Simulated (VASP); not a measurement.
ErS, 2 atoms in the cell. The structure is cubic, space group Fm-3m (No. 225). Conventional cell: a = 5.442 Å, b = 5.442 Å, c = 5.442 Å, α = 90.00°, β = 90.00°, γ = 90.00°. Er (site symmetry m-3m) is surrounded by 6 S at 2.72 Å. Around S (site symmetry m-3m) lie 6 Er at 2.72 Å. 

| Quantity | Value |
| --- | --- |
| Program | VASP 6.6.1 |
| Task | single point |
| Functional | RPBE |
| Potentials or basis | VASP PAW PBE potentials, release 64 (Er_3, S), 4f in core |
| Cutoff | 600 eV |
| k mesh | 8 × 8 × 8 |
| Occupations | gaussian, width 0.02 eV |
| Spin | collinear spin, ferromagnetic start |
| Starting moments | [3.0, 0.0] μB |
| Further INCAR settings | ALGO = Normal; EDIFF = 1.00e-06; NBANDS = 18 |

Potentials or basis: VASP PAW PBE potentials, release 64 (Er_3, S), 4f in core.

Launch:

```sh
$ python run.py
```

Hardware: 1 thread of AMD EPYC 9R14 (Zen 4), with other jobs on the host.

Problem. How long does it take, and how much memory?

Solution. Run time: 44 s on 1 thread of AMD EPYC 9R14 (Zen 4), with other jobs on the host, peak memory 0.19 GiB. Counts: scf iterations 14, k points 29.
